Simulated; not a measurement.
**LDA, PBE, PBEsol and r²SCAN on CsH**

```xyz
2
Lattice="0.0000 3.1880 3.1880 3.1880 0.0000 3.1880 3.1880 3.1880 0.0000" Properties=species:S:1:pos:R:3 pbc="T T T"
Cs    0.0000    0.0000    0.0000
H     3.1880    3.1880    3.1880
```

Atoms are numbered in the order listed.

Conventional cell: a = 6.376 Å, b = 6.376 Å, c = 6.376 Å, α = 90.00°, β = 90.00°, γ = 90.00°. Cs (atom 1) has 6 H at 3.19 Å as nearest neighbours. H (atom 2) has 6 Cs at 3.19 Å as nearest neighbours.

The cell is COD entry 9008622, as deposited and not checked against the literature; nothing was relaxed.

No spin–orbit coupling, which matters for the heavy atoms here.

One fixed cell is solved with several functionals by full-potential LAPW, scalar-relativistically. A positive pressure means that the functional wants a larger cell.

Numerical set-up: a Γ-centred 8×8×8 k mesh, Fermi–Dirac smearing of 0.03 eV, basis error target 0.5 meV/atom, no spin polarisation.

(1) Order the settings by the pressure that they give at this fixed cell, lowest first.
A. LDA
B. r²SCAN
C. PBE
D. PBEsol

Answers

(1) A (-1.25 GPa), D (-0.52 GPa), B (0.01 GPa), C (0.26 GPa).

Timing: 4 timed runs behind this (inputs of 2 atoms) took 2 to 8.9 s of wall time each, on one thread of Arm Neoverse V1 (where recorded). Launch command: `dft run input.yaml --threads 1 --pin off --max-ram 2048MiB --backend cpu --events-out ev --progress --plain --runs-dir out`. Some hosts were shared with other jobs. The program was a development build.
